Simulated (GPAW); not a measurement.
# CdTe (F-43m) in GPAW: notebook

The runs below take CdTe through band structure, equation of state, with PBE, PW91+D3(BJ), WC.

Program: GPAW 26.7.0. These are calculated values, not measurements. Logs are shortened: lines on timing, memory, paths and dates and some standing lists are left out, and cuts for length are marked. The log counts tension as positive stress, the text compression.

**Measured values to compare with.**

From a printed reference work, data compilation, for a bulk crystal of CdTe at 0 K: band gap 1.607 eV.

The runs below are set against these values where they give the same quantity.

### 1 The structure

Symmetry: F-43m, No. 216, cubic system. The conventional cell has a = 6.410 Å, b = 6.410 Å, c = 6.410 Å, α = 90.00°, β = 90.00°, γ = 90.00°. Te (site symmetry -43m) has 4 Cd at 2.78 Å as nearest neighbours. Cd (site symmetry -43m) is surrounded by 4 Te at 2.78 Å.

### 2 Band structure, PBE

File run.py:

```python
from ase.dft.bandgap import bandgap
from ase.io import write
from ase.spacegroup import crystal
from gpaw import GPAW

# Te 4c
# Cd 4a
atoms = crystal(['Te', 'Cd'],
                basis=[[0.25, 0.25, 0.25],
                       [0.0, 0.0, 0.0]],
                spacegroup=216, setting=1,  # F-43m
                cellpar=[6.41, 6.41, 6.41, 90.0, 90.0, 90.0],
                primitive_cell=True)

calc = GPAW(mode='lcao',
            h=0.16,
            basis='sz(dzp)',
            xc='PBE',
            kpts={'size': (6, 6, 6), 'gamma': True},
            occupations={'name': 'fermi-dirac', 'width': 0.05},
            convergence={'density': 1e-05, 'energy': 1e-05},
            maxiter=150,
            txt='gpaw.txt')
atoms.calc = calc
energy = atoms.get_potential_energy()
forces = atoms.get_forces()
calc.write('gs.gpw')
write('result.traj', atoms)
print(f'Energy: {energy:.6f} eV')
print('Forces (eV/A):')
print(forces.round(4))
print('Fermi level:', round(calc.get_fermi_level(), 4), 'eV')
print(f'Gap: {bandgap(calc)[0]:.4f} eV, direct: {bandgap(calc, direct=True)[0]:.4f} eV')

path = atoms.cell.bandpath('GXWKGLUWLK,UX', npoints=100, eps=1e-4)
bs_calc = calc.fixed_density(kpts=path, symmetry='off', txt='bands.txt')
bs = bs_calc.band_structure()
bs.write('bs.json')
print(f'Gap on the path: {bandgap(bs_calc)[0]:.4f} eV')
```

Potentials or basis: GPAW PAW data sets (gpaw-data 1.2.1), lcao:sz(dzp).

On the command line:

```console
$ OMP_NUM_THREADS=1 python run.py
```

gpaw.txt:

```text
__  _  _
 | _ |_)|_||  |
 |__||  | ||/\| - 26.7.0

Input parameters:
  mode=LCAO(),
  basis={'default': 'sz(dzp)'},
  convergence={'density': 1e-05, 'energy': 1e-05},
  h=0.16,
  kpts=MonkhorstPack(size=(6, 6, 6), gamma=True),
  maxiter=150,
  occupations=Occupations(name='fermi-dirac', width=0.05),
  xc=XC(name='PBE')

            Te

       Cd

Atoms  # Å, Bohr magnetons
|   | symbol |        x |        y |        z |    initial magnetic moments |
|---|--------|----------|----------|----------|-----------------------------|
| 0 |     Te | 1.602500 | 1.602500 | 1.602500 | ( 0.0000,  0.0000,  0.0000) |
| 1 |     Cd | 0.000000 | 0.000000 | 0.000000 | ( 0.0000,  0.0000,  0.0000) |

Unit cell  # Å
| periodic |        x |        y |        z |  lengths |    angles |
|----------|----------|----------|----------|----------|-----------|
|      yes | 0.000000 | 3.205000 | 3.205000 | 4.532554 | 60.000000 |
|      yes | 3.205000 | 0.000000 | 3.205000 | 4.532554 | 60.000000 |
|      yes | 3.205000 | 3.205000 | 0.000000 | 4.532554 | 60.000000 |

Number of symmetries: 24
Symmetry operations  # r_c * U_cc + t_c -> r_c
|    | kind |            matrix            |
|----|------|------------------------------|
|  0 |  E   |  1, 0, 0,  0, 1, 0,  0, 0, 1 |
|  1 |  σ   |  1, 0, 0,  0, 0, 1,  0, 1, 0 |
|  2 |  σ   |  1, 0,-1,  0, 1,-1,  0, 0,-1 |
|  3 |  C3  |  1, 0,-1,  0, 0,-1,  0, 1,-1 |
|  4 |  C3  |  1,-1, 0,  0,-1, 1,  0,-1, 0 |
|  5 |  σ   |  1,-1, 0,  0,-1, 0,  0,-1, 1 |
|  6 |  σ   |  0, 1, 0,  1, 0, 0,  0, 0, 1 |
|  7 |  C3  |  0, 1, 0,  0, 0, 1,  1, 0, 0 |
|  8 |  C2  |  0, 1,-1,  1, 0,-1,  0, 0,-1 |
|  9 |  S4  |  0, 1,-1,  0, 0,-1,  1, 0,-1 |
| 10 |  C3  |  0, 0, 1,  1, 0, 0,  0, 1, 0 |
| 11 |  σ   |  0, 0, 1,  0, 1, 0,  1, 0, 0 |
| 12 |  S4  |  0, 0,-1,  1, 0,-1,  0, 1,-1 |
| 13 |  C3  |  0, 0,-1,  0, 1,-1,  1, 0,-1 |
| 14 |  S4  |  0,-1, 1,  1,-1, 0,  0,-1, 0 |
| 15 |  C2  |  0,-1, 1,  0,-1, 0,  1,-1, 0 |
| 16 |  C3  |  0,-1, 0,  1,-1, 0,  0,-1, 1 |
| 17 |  S4  |  0,-1, 0,  0,-1, 1,  1,-1, 0 |
| 18 |  S4  | -1, 1, 0, -1, 0, 1, -1, 0, 0 |
| 19 |  C3  | -1, 1, 0, -1, 0, 0, -1, 0, 1 |
| 20 |  C3  | -1, 0, 1, -1, 1, 0, -1, 0, 0 |
| 21 |  S4  | -1, 0, 1, -1, 0, 0, -1, 1, 0 |
| 22 |  σ   | -1, 0, 0, -1, 1, 0, -1, 0, 1 |
| 23 |  C2  | -1, 0, 0, -1, 0, 1, -1, 1, 0 |

BZ-sampling:
  Number of BZ points: 216
  Number of IBZ points: 16

  Monkhorst-Pack size: [6, 6, 6]
  Monkhorst-Pack shift: [0.08333333333333333, 0.08333333333333333, 0.08333333333333333]

K-points  # in reciprocal-cell coordinates
|     |                                coordinates |     weight |
|-----|--------------------------------------------|------------|
|   0 | (  0.00000000,   0.00000000,   0.00000000) | 0.00462963 |
|   1 | (  0.16666667,   0.16666667,   0.00000000) | 0.02777778 |
|   2 | (  0.16666667,   0.16666667,   0.16666667) | 0.03703704 |
|   3 | (  0.33333333,   0.16666667,   0.16666667) | 0.05555556 |
|   4 | (  0.33333333,   0.33333333,  -0.33333333) | 0.05555556 |
|   5 | (  0.33333333,   0.33333333,   0.00000000) | 0.02777778 |
|   6 | (  0.33333333,   0.33333333,   0.16666667) | 0.11111111 |
|   7 | (  0.33333333,   0.33333333,   0.33333333) | 0.03703704 |
|   8 | (  0.50000000,   0.33333333,  -0.33333333) | 0.11111111 |
|   9 | (  0.50000000,   0.33333333,  -0.16666667) | 0.05555556 |
[... 225 lines left out ...]
    |   5s |  2.000 |     -15.089 |    1.180 |
    |   5p |  4.000 |      -5.955 |    1.196 |
    |    s |        |      12.123 |    1.180 |
    |    p |        |      21.256 |    1.196 |
    |    d |        |       0.000 |    1.238 |

    LCAO basis set for Te:
      Name: sz(dzp)
      File: <dir>
      Number of radial functions: 2
      Number of spherical harmonics: 4
        l=0, rc=6.2500 Bohr: 5s-sz confined orbital
        l=1, rc=8.0156 Bohr: 5p-sz confined orbital
      Number of RI-basis functions 0

  Cd:
    name:    Cadmium
    Z:       48.0
    valence: 12
    core:    36
    charge:  0.0  # [|e|]
    compensation charges:
      type: gauss
      rc: 0.38  # [Å]
      lmax: 2
    cutoffs:
      filter: 2.12  # [Å]
      core: 2.62  # [Å]
    projectors
    | kind |    occ | energy [eV] | rcut [Å] |
    |------|--------|-------------|----------|
    |   5s |  2.000 |      -5.655 |    1.191 |
    |   5p |  0.000 |      -1.186 |    1.228 |
    |   4d | 10.000 |     -11.739 |    1.164 |
    |    s |        |      21.556 |    1.191 |
    |    p |        |      26.026 |    1.228 |
    |    d |        |      15.473 |    1.164 |

    LCAO basis set for Cd:
      Name: sz(dzp)
      File: <dir>
      Number of radial functions: 3
      Number of spherical harmonics: 9
        l=0, rc=8.5781 Bohr: 5s-sz confined orbital
        l=1, rc=12.6406 Bohr: 5p-sz confined orbital
        l=2, rc=4.9062 Bohr: 4d-sz confined orbital
      Number of RI-basis functions 0

Reference energy: -336963.801770  # eV

eigensolver:
  <gpaw.new.lcao.eigensolver.LCAOEigensolver object>
density mixing:
  MSR1-Mixer
  Pratt-step length: 0.05
  Maximum mixing coefficient: 0.75
  Old densities: 10
  SVD Regularization: 0.005
  Good broyden scale: 1.0
  Trust region scale: 1.0
  Backstep threshold: 4.0
  History deletion threshold: 6.0
  Fourier metric: weight=20.0, sigma=0.015

occupation numbers:
  Fermi-Dirac:
    width: 0.0500  # eV

FastPoissonSolver using
    Stencil: 12*3+1=37 point O(h^6) finite-difference Laplacian
    FFT axes: [np.int64(0), np.int64(1), np.int64(2)]
    FST axes: []

xc functional:
  name: PBE with 2 nearest neighbor stencil
interpolation: tri-quintic # 5. degree polynomial

convergence criteria:
[... 6 lines left out ...]
|iter     | |      energy | eigst |  dens |
|---------|-|-------------|-------|-------|
|iter:   1| |   -3.721815 |      c|       |
|iter:   2| |   -3.714133 |      c| -1.32 |
|iter:   3| |   -3.655074 |      c| -1.34 |
|iter:   4| |   -3.650883 |      c| -1.90 |
|iter:   5| |   -3.650866 |      c| -3.09 |
|iter:   6| |   -3.650862c|      c| -3.68 |
|iter:   7| |   -3.650862c|      c| -5.06c|

Converged in 7 steps
Energy contributions relative to reference atoms: (reference = -336963.801770)

Energy contributions:
  Kinetic:          41.002809
  Coulomb:         -35.914599
  Zero:              0.080496
  External:          0.000000
  Xc:               -8.819568
  Entropy:          -0.000001
  Spinorbit:         0.000000
  ----------------------------
  Free energy:      -3.650862
  Extrapolated:     -3.650862

dipole moment: (-25.820386, -25.820386, -25.820386)  # |e|*Ang

Fermi level: 4.529
Eigenvalues  # (at kpt = [0.000, 0.000, 0.000])
| band index |      eig [eV] | occ [0-2] |
|------------|---------------|-----------|
|          0 |        -7.414 |     2.000 |
|          1 |        -3.869 |     2.000 |
|          2 |        -3.869 |     2.000 |
|          3 |        -3.868 |     2.000 |
|          4 |        -3.456 |     2.000 |
|          5 |        -3.456 |     2.000 |
|          6 |         4.025 |     2.000 |
|          7 |         4.025 |     2.000 |
|          8 |         4.026 |     2.000 |
|          9 |         4.976 |     0.000 |
|         10 |         9.348 |     0.000 |
|         11 |         9.348 |     0.000 |
|         12 |         9.348 |     0.000 |

Gap: 0.951 eV
Transition (v -> c):
  (s=0, k=0, n=8, [0.00, 0.00, 0.00]) -> (s=0, k=0, n=9, [0.00, 0.00, 0.00])
No difference between direct/indirect transitions

Forces  # eV/Ang
|       x |        y |       z |
|---------|----------|---------|
| 0.00000 |  0.00000 | 0.00000 |  # Te   0
| 0.00000 | -0.00000 | 0.00000 |  # Cd   1

# Writing to gs.gpw (mode='')
```

bands.txt:

```text
convergence criteria:
- Maximum integral of absolute [eigenst]ate change: 4e-08 eV^2 / valence electron
maximum number of iterations: 150

SCF iterations
|iter     | |      energy | eigst |  dens |
|---------|-|-------------|-------|-------|
|iter:   1| |             |      c|       |
[... 100 lines left out ...]
         [0.4       , 0.4       , 0.7       ],
         [0.3875    , 0.3875    , 0.725     ],
         [0.375     , 0.375     , 0.75      ],
         [0.625     , 0.25      , 0.625     ],
         [0.60416667, 0.20833333, 0.60416667],
         [0.58333333, 0.16666667, 0.58333333],
         [0.5625    , 0.125     , 0.5625    ],
         [0.54166667, 0.08333333, 0.54166667],
         [0.52083333, 0.04166667, 0.52083333],
         [0.5       , 0.        , 0.5       ]])),
  maxiter=150,
  occupations=Occupations(name='fermi-dirac', width=0.05),
  symmetry=Symmetry(point_group=False, time_reversal=False),
  xc=XC(name='PBE')
```

Run time: 23 s. Hardware: 1 thread of Arm Neoverse V1, shared host; peak memory 0.2 GiB.

The run converged, but some of its settings lie outside the range that counts as converged, so its numbers aren't taken as properties of the crystal.

What came out:

* Free energy: -3.6509 eV
* Band gap on the k mesh: 0.95 eV, direct
* Band gap along the path: 0.95 eV, direct

Caveat: the real-space grid adds noise to forces; spin-orbit coupling is left out, which moves the levels of the heavy elements; the basis of atomic orbitals isn't converged, which shifts pressures, moduli and gaps.

### 3 Equation of state, PW91+D3(BJ)

File run.py:

```python
from ase.calculators.mixing import SumCalculator
from ase.eos import EquationOfState
from ase.io import Trajectory, read
from ase.units import GPa
from dftd3.ase import DFTD3
from gpaw import GPAW, PW, setup_paths

setup_paths.insert(0, '.')

atoms = read('POSCAR')

traj = Trajectory('eos.traj', 'w')
volumes, energies = [], []
for x in [0.94, 0.96, 0.98, 1.0, 1.02, 1.04, 1.06]:
    a = atoms.copy()
    a.set_cell(atoms.cell * x**(1 / 3), scale_atoms=True)
    calc = GPAW(mode=PW(600),
                xc='GGA_X_PW91+GGA_C_PW91',
                kpts={'size': (6, 6, 6), 'gamma': True},
                occupations={'name': 'fermi-dirac', 'width': 0.05},
                nbands=18,
                convergence={'density': 1e-05, 'energy': 1e-05},
                maxiter=150,
                txt=f'eos-{x:.2f}.txt')
    a.calc = SumCalculator([calc, DFTD3(method='pw91', damping='d3bj')])
    energies.append(a.get_potential_energy())
    volumes.append(a.get_volume())
    p = -a.get_stress()[:3].mean() / GPa
    calc.write(f'eos-{x:.2f}.gpw')
    traj.write(a)
    print(f'{x:.2f} {volumes[-1]:10.4f} A^3 {energies[-1]:14.6f} eV {p:9.3f} GPa', flush=True)

v0, e0, B = EquationOfState(volumes, energies, eos='birchmurnaghan').fit()
print(f'V0 = {v0:.4f} A^3, E0 = {e0:.6f} eV, B0 = {B / GPa:.2f} GPa')
```

File POSCAR:

```
CdTe
1.0
    0.0000000000      3.2050000000      3.2050000000
    3.2050000000      0.0000000000      3.2050000000
    3.2050000000      3.2050000000      0.0000000000
Te Cd
1 1
Direct
    0.7500000000      0.7500000000      0.7500000000
    0.0000000000      0.0000000000      0.0000000000
```

Potentials or basis: PAW data sets generated in the run's folder for this functional, pw.

On the command line:

```console
$ gpaw-setup -f GGA_X_PW91+GGA_C_PW91 Cd Te
$ OMP_NUM_THREADS=1 python run.py
```

Run time: 1.7 min. Hardware: 1 thread of Arm Neoverse V1, shared host; peak memory 0.3 GiB.

The run converged. Its results:

```
Equilibrium volume : 34.79 Å³/atom (rough: see the caveat)
Bulk modulus       : 39 GPa (rough)
```

Energy against volume, from the lowest point:
| volume (Å³/atom) | energy (meV/atom) |
| --- | --- |
| 30.947 | 64.88 |
| 31.605 | 42.76 |
| 32.263 | 25.83 |
| 32.922 | 13.55 |
| 33.580 | 5.44 |
| 34.239 | 1.05 |
| 34.897 | 0.00 |

Caveat: the minimum lies near or beyond the end of the volumes run. Spin-orbit coupling is left out, which matters for the levels of Te.

### 4 Band structure, WC, spin-orbit coupling, no magnetisation

File run.py:

```python
import numpy as np
from ase import Atoms
from ase.dft.bandgap import bandgap
from ase.io import write
from ase.units import GPa
from gpaw import GPAW, PW, setup_paths
from gpaw.spinorbit import soc_eigenstates

setup_paths.insert(0, '.')

atoms = Atoms(['Te', 'Cd'],
              cell=[[0.0, 3.205, 3.205],
                    [3.205, 0.0, 3.205],
                    [3.205, 3.205, 0.0]],
              scaled_positions=[[0.75, 0.75, 0.75],
                                [0.0, 0.0, 0.0]],
              pbc=True)

calc = GPAW(mode=PW(600),
            xc='WC',
            kpts={'size': (6, 6, 6), 'gamma': True},
            occupations={'name': 'fermi-dirac', 'width': 0.05},
            nbands=18,
            convergence={'density': 1e-05, 'energy': 1e-05},
            maxiter=150,
            txt='gpaw.txt')
atoms.calc = calc
energy = atoms.get_potential_energy()
forces = atoms.get_forces()
stress = atoms.get_stress()
calc.write('gs.gpw')
write('result.traj', atoms)
print(f'Energy: {energy:.6f} eV')
print('Forces (eV/A):')
print(forces.round(4))
print('Stress (GPa):', (stress / GPa).round(3))
print('Fermi level:', round(calc.get_fermi_level(), 4), 'eV')
print(f'Gap: {bandgap(calc)[0]:.4f} eV, direct: {bandgap(calc, direct=True)[0]:.4f} eV')

path = atoms.cell.bandpath('GXWKGLUWLK,UX', npoints=80, eps=1e-4)
bs_calc = calc.fixed_density(kpts=path, symmetry='off', nbands=31,
                             convergence={'bands': 'CBM+6.0', 'eigenstates': 1e-6}, txt='bands.txt')
bs = bs_calc.band_structure()
bs.write('bs.json')
print(f'Gap on the path: {bandgap(bs_calc)[0]:.4f} eV')

soc = soc_eigenstates(bs_calc, theta=0, phi=0)
np.savetxt('soc_bands.dat', soc.eigenvalues(), fmt='%.4f')
mesh = soc_eigenstates('gs.gpw', theta=0, phi=0)
np.savetxt('soc_mesh.dat', mesh.eigenvalues(), fmt='%.4f')
print('Fermi level with spin-orbit coupling:', round(mesh.fermi_level, 4), 'eV')
```

On the command line:

```console
$ gpaw-setup -f WC Cd Te
$ OMP_NUM_THREADS=1 python run.py
```

Run time: 77 s. Hardware: 1 thread of Arm Neoverse V1, shared host; peak memory 0.34 GiB.

It converged, with:

```yaml
Free_energy: -5.6577 eV
Pressure: 1.3 GPa
Band_gap_on_the_k_mesh: 0.40 eV, direct
Band_gap_along_the_path: 0.41 eV, direct
```

Levels at the corners of the path, in eV from the valence-band top:
| point | band 16 | band 17 | band 18 | band 19 | band 20 | band 21 |
| --- | --- | --- | --- | --- | --- | --- |
| Γ | 0.00 | 0.00 | 0.00 | 0.41 | 0.41 | 3.93 |
| X | -2.53 | -2.15 | -2.15 | 2.09 | 2.09 | 2.27 |
| W | -2.66 | -2.63 | -2.62 | 3.73 | 4.20 | 4.25 |
| K | -2.95 | -1.99 | -1.95 | 2.44 | 2.47 | 4.05 |
| Γ | 0.00 | 0.00 | 0.00 | 0.41 | 0.41 | 3.93 |
| L | -1.46 | -0.87 | -0.87 | 1.42 | 1.42 | 4.72 |
| U | -2.95 | -1.99 | -1.95 | 2.44 | 2.47 | 4.05 |
| W | -2.66 | -2.63 | -2.62 | 3.73 | 4.20 | 4.25 |
| L | -1.46 | -0.87 | -0.87 | 1.42 | 1.42 | 4.72 |
| K | -2.95 | -1.99 | -1.95 | 2.44 | 2.47 | 4.05 |
| U | -2.95 | -1.99 | -1.95 | 2.44 | 2.47 | 4.05 |
| X | -2.53 | -2.15 | -2.15 | 2.09 | 2.09 | 2.27 |

Caveat: spin-orbit coupling was added after a scalar SCF, so levels and gaps hold it while energy, forces, pressure and moments don't; this program's spin-orbit splittings come out too wide for heavy elements.

### 5 Against experiment

Step 4. Against the measured gap of CdTe, 1.607 eV (0 K; a printed reference work, data compilation), the calculated 0.41 eV is off by -1.20 eV. So large a miss can be the level of theory's own, or it may mean another phase, state or a wrong row. The value is that of WC, without temperature or zero-point motion. Semilocal functionals fall short of measured gaps as a rule.
